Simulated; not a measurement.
LiO:

```
O Li
1.0
     2.67161    0.00000    0.00000
     0.00000    2.67161    0.00000
     0.00000    0.00000    2.13188
O Li
1 1
Direct
  0.50000 0.50000 0.50000
  0.00000 0.00000 0.00000
```

The cell comes from a database or a generator and needn't be the stable form of this composition.

A run of the program on this cell left the log below. Logs are shortened: lines on timing, memory, paths and dates and some standing lists are left out, and cuts for length are marked.

```text
Warning: RAYON_NUM_THREADS=1 ignored (pool sized by the plan → 1); use --threads N
LAPW: plane waves up to 8.871 Å⁻¹, error target 1.0e-3 eV per atom; small_component_spin mean_spin; Li in spheres of 1.066 Å, 3 of its electrons in bands, Dirac shells []; O in spheres of 1.066 Å, 6 of its electrons in bands, Dirac shells [] (how accurate: hamiltonian.pseudopotentials.lapw.basis_error, Limitations)
Engine: dft, aarch64-unknown-linux-gnu
Pseudopotentials: kind: all_electron
Pseudopotential: O, LAPW, valence charge 6, lapw/all_electron/scalar/gaussian/O, Koelling and Harmon's equation, gaussian nucleus
Pseudopotential: Li, LAPW, valence charge 3, lapw/all_electron/scalar/gaussian/Li, Koelling and Harmon's equation, gaussian nucleus
Functional definition: PBEsol
  exchange = pbesol_x
  correlation = pbesol_c
Crystal: 2 atoms, lattice volume = 15.216 Å³
Basis set: ecut = 299.7937407754374 eV, 163 PW (Γ), exchange–correlation at level 2
Bands: 9, of which v1, the nominal top of the filled ones, is band 5 counted from 1 (4 counted from 0)
Symmetry: 16 space group operations
Space group: P4/mmm (ITA 123), of the structure as read, at distance tolerance 2.5e-5 Å
k-points: 147 of 1200
Non-local potential: O, projectors of the file, none
Non-local potential: Li, projectors of the file, none
Initial density: superposition of atomic densities (chi_scale 0.1, normalization cell, long waves kept (reshape's long-wave potential 0.00 eV rms))
Initial wavefunctions: plane waves of lowest kinetic energy (no species holds an atomic orbital)
Functional: x = pbesol(κ = 0.804, μ = 0.12345679012345678), c = pbesol(β = 0.046)
iter 1 solved again at ethr=3.12e-3 eV; its pass at ethr=1.00e-1 eV (dr2=2.81e-1 eV) is discarded
SCF iter   1: F=—  HF=-2244.616764 eV  |F-HF|=—  |Δ(HF+E_count)|=         —  Δρ=4.64e-2  dr2=2.81e-1  ethr=3.12e-3  ⟨swp⟩=2.1  Hψ=9715  notcnv=0
preconditioner: auto → none  [metal: Δε(μ)=0.022 eV  Ē_g=20.597 eV  σ=0.050 eV  W_gap=0.11  n_scr=4 (ndim 8)  ℏωp=25.2 eV  f_vac=0.000  D(μ)=0.73/eV (n_scr^D=4)  sad-step TF]
SCF iter   2: F=—  HF=-2244.369898 eV  |F-HF|=—  |Δ(HF+E_count)|=   2.47e-1  Δρ=1.99e-2  dr2=5.80e-2  ethr=3.12e-3  ⟨swp⟩=2.0  Hψ=3972  notcnv=0  defer=2
SCF iter   3: F=—  HF=-2244.353094 eV  |F-HF|=—  |Δ(HF+E_count)|=   1.68e-2  Δρ=7.64e-3  dr2=1.08e-2  ethr=6.44e-4  ⟨swp⟩=2.0  Hψ=3925  notcnv=0  defer=1
iter 4 solved again at ethr=1.57e-6 eV; its pass at ethr=1.20e-4 eV (dr2=1.42e-4 eV) is discarded
SCF iter   4: F=—  HF=-2244.353583 eV  |F-HF|=—  |Δ(HF+E_count)|=         —  Δρ=1.06e-3  dr2=1.42e-4  ethr=1.57e-6  ⟨swp⟩=2.0  Hψ=6213  notcnv=0
the basis was enlarged: its passes take 159.8 KiB over the memory plan, 1 of 1 planned eigensolver slots
SCF iter   5: F=—  HF=-2244.353618 eV  |F-HF|=—  |Δ(HF+E_count)|=   3.53e-5  Δρ=1.72e-4  dr2=3.22e-6  ethr=1.57e-6  ⟨swp⟩=2.0  Hψ=3382  notcnv=0
SCF iter   6: F=—  HF=-2244.353623 eV  |F-HF|=—  |Δ(HF+E_count)|=   4.39e-6  Δρ=3.48e-5  dr2=1.20e-7  ethr=3.58e-8  ⟨swp⟩=2.6  Hψ=3465  notcnv=0
SCF iter   7: F=-2244.353622 eV  HF=-2244.353622 eV  |F-HF|=1.60e-9  |Δ(HF+E_count)|=   1.96e-7  Δρ=2.44e-6  dr2=7.96e-10  ethr=1.34e-9  ⟨swp⟩=2.2  Hψ=3376  notcnv=0
SCF 1 converged in 7 iterations: F = -2244.353622 eV  dr2 = 7.96e-10
NSCF: frozen V_eff on 43 k-points
SCF converged after 7 iterations
Free energy (F): -2244.353622 eV
Harris-Foulkes:  -2244.353622 eV  (|F-HF|=1.60e-9)
Internal energy: -2244.344222 eV  (E = F + TS)
E sigma→0 (E₀):  -2244.348922 eV
Entropy (-TS):   -0.009401 eV (-4.700 meV/atom)
Fermi energy:    4.325409 eV
--- Per-component energies (eV) ---
  E_band       = -92.326156
  E_kinetic    = 2236.519731
  E_xc         = -273.959330
  E_electrostatic = -4206.904624  (all electrons and nuclei)
  E_smearing   = -0.009401  (= −TS)
  E_closure    = 0.000000  (closes the sum)
  E_atoms      = -2235.052271  (free atoms, spherical and without spin; not in F)
  Σ components = -2244.353622   (vs F -2244.353622, Δ=0.00e0)
  Basis errors (estimates in eV, not in F): energy 1.7e-4 per atom: plane waves 1.3e-4 (6.9e-5 summed), levels above the bands 2.4e-165, relativity 5.2e-8, radial functions 4.4e-5, core shells 1.6e-6; eigenvalues (radial functions only) 2.4e-4; not estimated: angular momenta, meshes, grids; target (lapw.basis_error) 1.0e-3; muffin-tin radii Li 1.066 Å, O 1.066 Å
--- Forces (eV/Å), atoms counted from 1 ---
  atom   1  O      0.00000000     0.00000000     0.00000000
  atom   2  Li    -0.00000000     0.00000000     0.00000000
  max |Σ_I F_I| component: 2.03e-31 eV/Å
--- Stress (GPa, compression-positive) ---
       -3.737988       0.000000       0.000000
        0.000000      -3.737988       0.000000
        0.000000       0.000000      -9.652074
  P = ⅓ Tr σ = -5.7093 GPa (-57.093 kbar)
--- Band table (eV; the first three rows and the last of 147) ---
  k-point 0: bands = ["-38.7999", "-13.9565", "3.0048", "3.0048", "6.1541", "12.7174", "18.8479", "23.1829", "23.1829"]
  k-point 1: bands = ["-38.7852", "-13.8349", "3.0979", "3.0979", "5.5849", "12.7857", "19.0764", "23.2143", "23.2143"]
  k-point 2: bands = ["-38.7448", "-13.4828", "3.3600", "3.3600", "4.1467", "12.9005", "19.7618", "23.2720", "23.2720"]
  k-point 146: bands = ["-38.5248", "-10.2657", "0.1011", "2.5319", "2.5319", "13.1840", "14.5802", "14.5802", "28.2254"]
```

Q: Write the input and the command behind it.

A: Band structure with PBEsol, no spin polarisation. The files as run (others can give the same):

input.yaml
```yaml
crystal:
  lattice:
    - [2.671606, 0.0, 0.0]
    - [0.0, 2.671606, 0.0]
    - [0.0, 0.0, 2.131882]
  atoms:
    - { symbol: O, position: [0.5, 0.5, 0.5] }
    - { symbol: Li, position: [0.0, 0.0, 0.0] }
kpoints:
  mp_grid: { grid: [10, 10, 12] }
  band_path:
    path:
      - [0.0, 0.0, 0.0]
      - [0.0, 0.5, 0.0]
      - [0.5, 0.5, 0.0]
      - [0.0, 0.0, 0.0]
      - [0.0, 0.0, 0.5]
      - [0.0, 0.5, 0.5]
      - [0.5, 0.5, 0.5]
      - [0.0, 0.0, 0.5]
    npoints: 6
scf:
  occupations: { method: fermi_dirac, width: 0.05 }
hamiltonian:
  xc: pbesol
  pseudopotentials: { kind: all_electron, lapw: { basis_error: 0.001 } }
output:
  forces: true
  stress: true
  eigenvalues: true
```

Potentials or basis: all-electron LAPW, scalar-relativistic.
Launch:
```console
$ dft run input.yaml --threads 1 --pin off --max-ram 3072MiB --backend cpu --events-out ev --progress --plain --runs-dir out
```

Caveat: an odd number of electrons without spin polarisation forces a metal; a magnetic or distorted state may lie lower.

Run time: the PBEsol band structure behind this (2 atoms in its input) needed 8 s of wall time on one thread of Arm Neoverse V2, with a peak memory of 0.32 GiB. The host was shared, so the time is rough. The program was a development build.
